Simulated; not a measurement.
# Ta2O5: N on an O site

What does a N on an O site cost in Ta2O5, and how do its neighbours move? It is set in a cell of 28 host atoms.

Method: DFT PBEsol, scalar-relativistic, plane waves, PAW.

4 further runs of the same task are left out: 4 set aside as unsound or not needed.

## 1. The structure to begin with

Symmetry: P2/m, No. 10, monoclinic system. Conventional cell: a = 3.839 Å, b = 3.860 Å, c = 6.779 Å, α = 90.00°, β = 106.37°, γ = 90.00°. Ta (site symmetry m) is surrounded by 6 O at 1.90 to 2.20 Å. O (site symmetry m) has 2 Ta at 1.93 Å in its first shell of neighbours. O (site symmetry m) is surrounded by 3 Ta at 1.98 to 2.20 Å. O (site symmetry 2/m) has 2 Ta at 1.90 Å in its first shell of neighbours.

Coordinates:

```cif
data_structure
_symmetry_space_group_name_H-M 'P 1'
_symmetry_Int_Tables_number 1
_cell_length_a 3.8395
_cell_length_b 3.8598
_cell_length_c 6.7788
_cell_angle_alpha 90.000
_cell_angle_beta 106.374
_cell_angle_gamma 90.000
_cell_volume 96.39
loop_
_atom_site_label
_atom_site_type_symbol
_atom_site_fract_x
_atom_site_fract_y
_atom_site_fract_z
_atom_site_occupancy
Ta1 Ta 0.64637 0.00000 0.79215 1
Ta2 Ta 0.35363 0.00000 0.20785 1
O1 O 0.65055 0.50000 0.79907 1
O2 O 0.34945 0.50000 0.20093 1
O3 O 0.18550 0.00000 0.87029 1
O4 O 0.81450 0.00000 0.12971 1
O5 O 0.50000 0.00000 0.50000 1
```

It goes back to an entry of the Materials Project, which need not be the stable form.

This cell was relaxed beforehand with the same method: volume 13.77 Å³/atom, gap on the mesh 2.16 eV.

The perfect supercell (rows 2 0 0; 0 2 0; 0 -1 1 in vectors of this cell) was computed beforehand with the same settings: E(σ→0) = -89698.1344 eV for 28 atoms, gap 2.15 eV on its own mesh.

## 2. The defect cell

The atom at (0.325, 0.650, 0.799) of the supercell is replaced. The other atoms start on their ideal sites. Its neighbours are 2 Ta at 1.93 Å.

## 3. Relaxing the defect

File input.yaml:

```yaml
crystal:
  lattice:
    - [7.6787604984, 0.0, -0.0547782483]
    - [0.0, 7.7196492013, 0.0]
    - [-1.8645332644, -3.8598246007, 6.5173206419]
  atoms:
    - { symbol: Ta, position: [0.3231828415, 0.396077367, 0.792154734], spin: 0.333 }
    - { symbol: Ta, position: [0.3231828415, 0.896077367, 0.792154734], spin: 0.333 }
    - { symbol: Ta, position: [0.8231828415, 0.396077367, 0.792154734] }
    - { symbol: Ta, position: [0.8231828415, 0.896077367, 0.792154734] }
    - { symbol: Ta, position: [0.1768171585, 0.603922633, 0.207845266] }
    - { symbol: Ta, position: [0.1768171585, 0.103922633, 0.207845266] }
    - { symbol: Ta, position: [0.6768171585, 0.603922633, 0.207845266] }
    - { symbol: Ta, position: [0.6768171585, 0.103922633, 0.207845266] }
    - { symbol: "N", position: [0.3252726008, 0.6495345274, 0.7990690548], spin: 0.333 }
    - { symbol: O, position: [0.3252726008, 0.1495345274, 0.7990690548] }
    - { symbol: O, position: [0.8252726008, 0.6495345274, 0.7990690548] }
    - { symbol: O, position: [0.8252726008, 0.1495345274, 0.7990690548] }
    - { symbol: O, position: [0.1747273992, 0.3504654726, 0.2009309452] }
    - { symbol: O, position: [0.1747273992, 0.8504654726, 0.2009309452] }
    - { symbol: O, position: [0.6747273992, 0.3504654726, 0.2009309452] }
    - { symbol: O, position: [0.6747273992, 0.8504654726, 0.2009309452] }
    - { symbol: O, position: [0.0927510074, 0.9351474114, 0.8702948228] }
    - { symbol: O, position: [0.0927510074, 0.4351474114, 0.8702948228] }
    - { symbol: O, position: [0.5927510074, 0.9351474114, 0.8702948228] }
    - { symbol: O, position: [0.5927510074, 0.4351474114, 0.8702948228] }
    - { symbol: O, position: [0.4072489926, 0.0648525886, 0.1297051772] }
    - { symbol: O, position: [0.4072489926, 0.5648525886, 0.1297051772] }
    - { symbol: O, position: [0.9072489926, 0.0648525886, 0.1297051772] }
    - { symbol: O, position: [0.9072489926, 0.5648525886, 0.1297051772] }
    - { symbol: O, position: [0.25, 0.75, 0.5] }
    - { symbol: O, position: [0.25, 0.25, 0.5] }
    - { symbol: O, position: [0.75, 0.75, 0.5] }
    - { symbol: O, position: [0.75, 0.25, 0.5] }
  host:
    lattice:
      - [3.8393802492, 0.0, -0.0273891241]
      - [0.0, 3.8598246007, 0.0]
      - [-1.8645332644, 0.0, 6.5173206419]
    atoms:
      - { symbol: Ta, position: [0.646365683, 0.0, 0.792154734] }
      - { symbol: Ta, position: [0.353634317, 0.0, 0.207845266] }
      - { symbol: O, position: [0.6505452015, 0.5, 0.7990690548] }
      - { symbol: O, position: [0.3494547985, 0.5, 0.2009309452] }
      - { symbol: O, position: [0.1855020149, 0.0, 0.8702948228] }
      - { symbol: O, position: [0.8144979851, 0.0, 0.1297051772] }
      - { symbol: O, position: [0.5, 0.0, 0.5] }
basis:
  ecutwfc: 420
  xc_grid: 2
kpoints:
  mp_grid: { grid: [2, 2, 2], shift: [0.0, 0.0, 0.0] }
hamiltonian:
  xc: pbesol
scf:
  occupations: { method: gaussian, width: 0.01 }
output:
  forces: true
  stress: false
  eigenvalues: true
  populations: true
  charged_corrections: { defect_position: [0.3252726, 0.64953453, 0.79906905] }
  write_density: true
  write_potential: true
  elf: true
  volumetric_format: npy
magnetization:
  spin_polarized: true
relax:
  adjacent_minimum: "off"
  f_tol: 0.025
  max_steps: 45
```

The run is started by

```bash
> dft run input.yaml --threads 4 --pin off --max-ram 10240MiB --backend cpu --events-out ev --progress --plain --runs-dir out
```

The program printed, cut to the lines that bear on the results:

```text
Warning: RAYON_NUM_THREADS=4 ignored (pool sized by the plan → 4); use --threads N
[...]
Pseudopotentials: kind: paw
Pseudopotential: Ta, paw, valence charge 13, recommended cutoff 420 eV (normal), Ta.paw
Pseudopotential: N, paw, valence charge 5, recommended cutoff 420 eV (normal), N.paw
Pseudopotential: O, paw, valence charge 6, recommended cutoff 420 eV (normal), O.paw
Functional definition: PBEsol
[...]
Crystal: 28 atoms, lattice volume = 385.541 Å³
Basis set: ecut = 420 eV, 7521 PW (Γ), exchange–correlation on 108×108×108 points (8 copies of the dense FFT grid, shifted against one another)
Bands: 140, of which v1, the nominal top of the filled ones, is band 112 counted from 1 (111 counted from 0)
Symmetry: 2 space group operations
Space group: Cm (ITA 8), of the structure as read, at distance tolerance 7.3e-5 Å
Magnetic group: BNS 8.32 (UNI 39), of the structure as read, at distance tolerance 7.3e-5 Å
k-points: 6 of 8
[...]
Starting moments: Σ|m| = 0.999 μB on 3 of 28 sites
[...]
SCF iter   1: F=—  HF=-89512.266834 eV  |F-HF|=—  |Δ(HF+E_count)|=         —  Δρ=3.40e-2 (↑3.40e-2 ↓3.34e-2)  dr2=1.58e1  dr2_m=1.04e-1  M=1.000 μB ∫|m|=1.044 μB  β_m=0.30  ethr=3.10e-3  ⟨swp⟩=6.0  Hψ=6191  notcnv=0  defer=171
[...]
spin=Collinear: Resta preconditioning applied to the charge; magnetization (m = ρ↑ − ρ↓) channel mixes plain (no charge-response kernel on spin).
[...]
relax step   1: F+E_penalty+E_count = -89512.76734291 eV  Δ(F+E_penalty+E_count) = +0.000e0 eV  max|allowed force component| = 1.378e0 eV/Å  Δτ_max = 0.0000 Å  (12 SCF iters, dr2 threshold 1.56e-5 eV, accepted)
[...]
Starting moments: Σ|m| = 0.999 μB on 3 of 28 sites; this step starts from the density that it was given
[...]
spin=Collinear: Resta preconditioning applied to the charge; magnetization (m = ρ↑ − ρ↓) channel mixes plain (no charge-response kernel on spin).
[...]
SCF iter   5: F=-89512.824186 eV  HF=-89512.824199 eV  |F-HF|=1.30e-5  |Δ(HF+E_count)|=   1.89e-5  Δρ=4.75e-5 (↑3.96e-5 ↓4.75e-5)  dr2=4.03e-5  dr2_m=1.07e-6  M=1.000 μB ∫|m|=1.179 μB  β_m=0.80  ethr=4.48e-8  ⟨swp⟩=15.8  Hψ=15333  notcnv=0
```

## 4. The log goes on: N on a O site (n), charge +0, atoms relaxed at the host's cell

The log, continued, cut to the lines that bear on the results:

```text
SCF iter   6: F=-89512.824190 eV  HF=-89512.824205 eV  |F-HF|=1.54e-5  |Δ(HF+E_count)|=   6.36e-6  Δρ=3.52e-5 (↑3.45e-5 ↓3.52e-5)  dr2=2.31e-5  dr2_m=4.54e-8  M=1.000 μB ∫|m|=1.179 μB  ethr=1.81e-8  ⟨swp⟩=10.0  Hψ=12869  notcnv=0
[...]
relax step   2: F+E_penalty+E_count = -89512.82418959 eV  Δ(F+E_penalty+E_count) = -5.685e-2 eV  max|allowed force component| = 2.256e-1 eV/Å  Δτ_max = 0.0278 Å  (6 SCF iters, dr2 threshold 1.00e-4 eV, accepted)
[...]
relax step   6: F+E_penalty+E_count = -89512.93328799 eV  Δ(F+E_penalty+E_count) = -4.861e-2 eV  max|allowed force component| = 1.884e-1 eV/Å  Δτ_max = 0.0430 Å  (7 SCF iters, dr2 threshold 5.03e-6 eV, accepted)
[...]
relax step  10: F+E_penalty+E_count = -89512.97714112 eV  Δ(F+E_penalty+E_count) = -8.377e-3 eV  max|allowed force component| = 2.487e-1 eV/Å  Δτ_max = 0.0826 Å  (8 SCF iters, dr2 threshold 8.54e-6 eV, accepted)
[...]
SCF converged after 8 iterations
Magnetization: 1.0000 μB (112.0000 up, 111.0000 down)
Absolute magnetization: 1.1495 μB (∫|ρ↑−ρ↓|, with the PAW one-centre terms)
Spin contamination: 0.0062 ħ² per cell (⟨S²⟩ above its minimum at these occupations)
[...]
Free energy (F): -89513.062939 eV
[...]
E sigma→0 (E₀):  -89513.062939 eV
Fermi energy:    7.789711 eV
[...]
--- Forces (eV/Å), atoms counted from 1 ---
  atom   1  Ta    -0.00957467     0.01068341     0.00224154
  atom   2  Ta    -0.00957467    -0.01068341     0.00224154
  atom   3  Ta    -0.00147917     0.00197972     0.00997766
  atom   4  Ta    -0.00147917    -0.00197972     0.00997766
  atom   5  Ta    -0.00087068     0.00527271     0.00822771
  atom   6  Ta    -0.00087068    -0.00527271     0.00822771
  atom   7  Ta     0.00048197    -0.00300425     0.00239896
  atom   8  Ta     0.00048197     0.00300425     0.00239896
[...]
--- Band table (eV; the first three rows and the last of 12) ---
```

## 5. The log goes on: N on a O site (n), charge +0, atoms relaxed at the host's cell

Output, continued, cut to the lines that bear on the results:

```text
[...]
--- Relaxed structure (20 steps of the walk, 17 accepted, 0 SCFs on fresh bases) ---
  F+E_penalty+E_count = -89513.06293902 eV   max|allowed force component| = 1.068e-2 eV/Å
  atoms:
    - { symbol: Ta, position: [0.31822010504479903, 0.39225347407803357, 0.7910668521215298] }
    - { symbol: Ta, position: [0.31822010504479903, 0.8988133780434961, 0.7910668521215299] }
    - { symbol: Ta, position: [0.8184078017541304, 0.39633612464121093, 0.7918951251181225] }
    - { symbol: Ta, position: [0.8184078017541306, 0.8955590004769114, 0.7918951251181225] }
    - { symbol: Ta, position: [0.17031928501988, 0.6050910165241412, 0.20990769500059817] }
    - { symbol: Ta, position: [0.17031928501987997, 0.10481667847645697, 0.20990769500059817] }
    - { symbol: Ta, position: [0.6711823590941262, 0.6042617004097205, 0.20857425732661253] }
[...]
     0     Ta     11.3530    -0.0177
     1     Ta     11.3530    -0.0177
     2     Ta     11.2731    -0.0036
     3     Ta     11.2731    -0.0036
     4     Ta     11.2754    -0.0052
     5     Ta     11.2754    -0.0052
     6     Ta     11.2700    -0.0010
     7     Ta     11.2700    -0.0010
     8      N      5.5577     0.7635
     9      O      6.6396     0.0049
    10      O      6.6412     0.0110
    11      O      6.6473     0.0095
    12      O      6.6431     0.0152
    13      O      6.6448     0.0111
    14      O      6.6439     0.0072
    15      O      6.6454    -0.0002
    16      O      6.6600     0.0146
    17      O      6.6600     0.0146
    18      O      6.6372     0.0510
    19      O      6.6372     0.0510
    20      O      6.6602     0.0060
    21      O      6.6602     0.0060
    22      O      6.6540     0.0004
    23      O      6.6540     0.0004
    24      O      6.5788     0.0445
    25      O      6.5788     0.0445
    26      O      6.5936     0.0002
    27      O      6.5936     0.0002
  spilling = 0.004602 (of n_electrons = 223.000000)
```

It took 6.8 min on 4 threads of Arm Neoverse V1, shared host; peak memory 1.6 GiB.

Relaxation path:

```
step  energy from step 1 (eV/cell)  largest force component (eV/Å)
   1                        0.0000                          1.3785
   2                       -0.0568                          0.2256
   3                       -0.0784                          0.2769
   4                       -0.0797                          0.5432
   5                       -0.1173                          0.1963
   6                       -0.1659                          0.1884
  7x                       -0.1124                          0.3615
   8                       -0.1844                          0.1263
   9                       -0.2014                          0.1378
  10                       -0.2098                          0.2487
  11                       -0.2290                          0.1748
  12                       -0.2626                          0.3479
 13x                       -0.1807                          0.6942
  14                       -0.2887                          0.1100
  15                       -0.2898                          0.1351
 16x                       -0.2876                          0.2977
  17                       -0.2943                          0.0559
  18                       -0.2945                          0.0745
  19                       -0.2955                          0.0290
  20                       -0.2956                          0.0107
```

Step 1 is the start. 3 steps were tried and not accepted (7, 13, 16; marked x where the table lists them).

The atom that moved most is N9, by 0.32 Å.

Total moment 1.00 μB. The largest moments inside atomic spheres (μB): N9 (0.55).

For the maps the cell is shifted so that the defect's site lies at its middle.

Density in a lattice plane of the grid's cell (edges 7.68 and 7.72 Å, at 0.510 of the third edge), which holds Ta and N and O.

Ten even steps from '0' (0.02 e/Å³) to '9' (7.00 e/Å³):
```
420000000002431000000013
100000000001110000000001
310000000024310000000023
641012210256641011210256
651012210265651012211265
520001100135420001100145
100000000001110000000011
210000000001210000000012
741000000012441000000026
951000000013542000000037
420000000002331000000013
100000000001110000000001
310000000023310000000023
641012210256641012210256
651012210365551012211265
520001100145530001100145
100000000011110000000011
210000000001210000000012
731000000014862000000026
941000000016982000000038
```
Columns run along the first of these edges and rows up along the second, over one cell in 24 and 20 even steps from the bottom left corner. Atoms in the plane (fractional): Ta at (0.47, 0.26), Ta at (0.47, 0.77), Ta at (0.97, 0.27), Ta at (0.97, 0.77), N at (0.51, 0.51), O at (0.51, 0.01), O at (0.99, 0.52), O at (0.99, 0.02).

ELF in the same plane.

Values, 12 rows by 12 columns:
```
0.60 0.39 0.08 0.21 0.08 0.31 0.57 0.53 0.06 0.14 0.11 0.46
0.67 0.20 0.64 0.76 0.18 0.72 0.66 0.20 0.60 0.74 0.20 0.68
0.33 0.40 0.77 0.81 0.22 0.64 0.37 0.37 0.78 0.81 0.29 0.62
0.47 0.10 0.43 0.66 0.14 0.40 0.43 0.14 0.33 0.64 0.15 0.42
0.79 0.65 0.05 0.05 0.11 0.67 0.84 0.81 0.12 0.03 0.16 0.73
0.45 0.78 0.12 0.01 0.23 0.78 0.29 0.75 0.33 0.01 0.34 0.81
0.57 0.40 0.07 0.21 0.10 0.37 0.69 0.66 0.08 0.16 0.11 0.42
0.72 0.20 0.64 0.77 0.19 0.72 0.68 0.17 0.60 0.76 0.22 0.72
0.32 0.40 0.77 0.81 0.21 0.61 0.32 0.39 0.78 0.81 0.28 0.62
0.47 0.11 0.44 0.66 0.13 0.49 0.49 0.13 0.34 0.60 0.14 0.41
0.78 0.63 0.05 0.06 0.09 0.62 0.77 0.75 0.08 0.03 0.19 0.74
0.44 0.78 0.11 0.01 0.24 0.81 0.39 0.82 0.26 0.01 0.40 0.80
```
Columns run along the first of these edges and rows up along the second, over one cell in 12 and 12 even steps from the bottom left corner. Atoms in the plane (fractional): Ta at (0.47, 0.26), Ta at (0.47, 0.77), Ta at (0.97, 0.27), Ta at (0.97, 0.77), N at (0.51, 0.51), O at (0.51, 0.01), O at (0.99, 0.52), O at (0.99, 0.02).

Both are smooth fields of the valence electrons: close to the nuclei they are not physical.

Spin density (up less down) in a lattice plane of the grid's cell (edges 7.68 and 7.72 Å, at 0.510 of the third edge), which holds Ta and N and O.

Ten even steps from ' ' (-0.01 e/Å³) to '@' (0.75 e/Å³):
```
                                                
                                                
                                                
                                                
                                                
                                                
                                                
                            ..                  
                    ..==::**==..                
                    ::**++@@**..                
                    ....  ..::                  
                                                
                                                
                                                
                                                
                                                
                                                
                                                
                                                
                                                
```
Columns run along the first of these edges and rows up along the second, over one cell in 24 and 20 even steps from the bottom left corner. Atoms in the plane (fractional): Ta at (0.47, 0.26), Ta at (0.47, 0.77), Ta at (0.97, 0.27), Ta at (0.97, 0.77), N at (0.51, 0.51), O at (0.51, 0.01), O at (0.99, 0.52), O at (0.99, 0.02).

The highest ELF values outside the cores: 0.89 beside N, off the lines to its neighbours, 0.7 Å from N; 0.88 on the N–Ta line, 0.7 Å from N; 0.84 in the shell around O, 0.6 Å from O.

## 6. The same system, input altered

File input.yaml:

```yaml
crystal:
  lattice:
    - [7.6787604984, 0.0, -0.0547782483]
    - [0.0, 7.7196492013, 0.0]
    - [-1.8645332644, -3.8598246007, 6.5173206419]
  atoms:
    - { symbol: Ta, position: [0.318220105, 0.3922534741, 0.7910668521], spin: 2.0 }
    - { symbol: Ta, position: [0.318220105, 0.898813378, 0.7910668521], spin: 0.333 }
    - { symbol: Ta, position: [0.8184078018, 0.3963361246, 0.7918951251] }
    - { symbol: Ta, position: [0.8184078018, 0.8955590005, 0.7918951251] }
    - { symbol: Ta, position: [0.170319285, 0.6050910165, 0.209907695] }
    - { symbol: Ta, position: [0.170319285, 0.1048166785, 0.209907695] }
    - { symbol: Ta, position: [0.6711823591, 0.6042617004, 0.2085742573] }
    - { symbol: Ta, position: [0.6711823591, 0.1043125569, 0.2085742573] }
    - { symbol: "N", position: [0.3583324218, 0.639013789, 0.778027578], spin: 0.333 }
    - { symbol: O, position: [0.3535335167, 0.1427316748, 0.7854633497] }
    - { symbol: O, position: [0.8382774331, 0.6493194507, 0.7986389015] }
    - { symbol: O, position: [0.8353564685, 0.1498222661, 0.7996445322] }
    - { symbol: O, position: [0.190177176, 0.3536006239, 0.2072012479] }
    - { symbol: O, position: [0.1937988716, 0.853759275, 0.2075185499] }
    - { symbol: O, position: [0.6897856566, 0.3523093925, 0.2046187849] }
    - { symbol: O, position: [0.6876214376, 0.8533991914, 0.2067983827] }
    - { symbol: O, position: [0.0940503022, 0.9363023142, 0.8722878632] }
    - { symbol: O, position: [0.0940503022, 0.435985549, 0.8722878632] }
    - { symbol: O, position: [0.5957624164, 0.934930363, 0.8755495934] }
    - { symbol: O, position: [0.5957624164, 0.4406192304, 0.8755495934] }
    - { symbol: O, position: [0.4068679651, 0.0662331507, 0.1277627693] }
    - { symbol: O, position: [0.4068679651, 0.5615296185, 0.1277627693] }
    - { symbol: O, position: [0.9074424633, 0.0631301546, 0.1285520373] }
    - { symbol: O, position: [0.9074424633, 0.5654218827, 0.1285520373] }
    - { symbol: O, position: [0.2136310271, 0.7503081734, 0.4994588722] }
    - { symbol: O, position: [0.2136310271, 0.2491506988, 0.4994588722] }
    - { symbol: O, position: [0.730674784, 0.7501757265, 0.5009892717] }
    - { symbol: O, position: [0.730674784, 0.2508135452, 0.5009892717] }
  host:
    lattice:
      - [3.8393802492, 0.0, -0.0273891241]
      - [0.0, 3.8598246007, 0.0]
      - [-1.8645332644, 0.0, 6.5173206419]
    atoms:
      - { symbol: Ta, position: [0.646365683, 0.0, 0.792154734] }
      - { symbol: Ta, position: [0.353634317, 0.0, 0.207845266] }
      - { symbol: O, position: [0.6505452015, 0.5, 0.7990690548] }
      - { symbol: O, position: [0.3494547985, 0.5, 0.2009309452] }
      - { symbol: O, position: [0.1855020149, 0.0, 0.8702948228] }
      - { symbol: O, position: [0.8144979851, 0.0, 0.1297051772] }
      - { symbol: O, position: [0.5, 0.0, 0.5] }
basis:
  ecutwfc: 420
  xc_grid: 2
kpoints:
  mp_grid: { grid: [2, 2, 2], shift: [0.0, 0.0, 0.0] }
hamiltonian:
  xc: pbesol
scf:
  occupations: { method: gaussian, width: 0.01 }
  max_iter: 50
output:
  forces: true
  eigenvalues: true
```

The run is started by

```bash
> dft run input.yaml --threads 4 --pin off --max-ram 10240MiB --backend cpu --events-out ev --progress --plain --runs-dir out
```

The program printed:

```text
Error: inconsistent input (magnetization.spin_polarized): false but per-atom `spin:`, `per_species`, `initial_magnetization`, `magnetic_field`, or `spin_locking` is set
```

Run time: 0.03 s. Hardware: 4 threads of Arm Neoverse V1, shared host; peak memory 0.031 GiB.

## 7. Why it ended so

The program refused the input before any cycle. It says: «inconsistent input (magnetization.spin_polarized): false but per-atom `spin:`, `per_species`, `initial_magnetization`, `magnetic_field`, or `spin_locking` is set»

The suspect setting: magnetization.spin_polarized is missing. Starting moments are given, but spin polarisation is off.

Remedy: set magnetization.spin_polarized to true.

## 8. Formation energy and levels

| charge | E(defect cell) - E(host) (eV) | formation energy (eV) | moment over the host's (μB) | largest move (Å) | neighbours |
| --- | --- | --- | --- | --- | --- |
| 0 | 185.071 | 5.26 | 1.00 | 0.32 | 2 Ta at 1.99 Å, 2 O at 2.59 Å, 2 O at 2.71 Å, 2 O at 3.00 Å |

Atoms are taken from and returned to the elements' standard states: O -558.283 eV, N -378.472 eV an atom at this level.

## 9. Outcome

| quantity | value |
| --- | --- |
| formation energy, neutral | 5.26 eV |
| moment, neutral | 1.00 μB |
| nearest atoms after relaxation, one image of each, neutral | 2 Ta at 1.99 Å, 2 O at 2.59 Å, 2 O at 2.71 Å, 2 O at 3.00 Å |
| step 6, run with an altered structure, spin_polarized left out (against step 3) | refused |

What this shows: The neutral defect costs 5.26 eV against the elements. The neutral defect changes the cell's moment by 1.00 μB. With 28 host sites the defect feels its images, so energies are good to tenths of an eV at best. A distortion of lower symmetry was not tried. Spin-orbit coupling is left out, which matters for the bands of Ta.
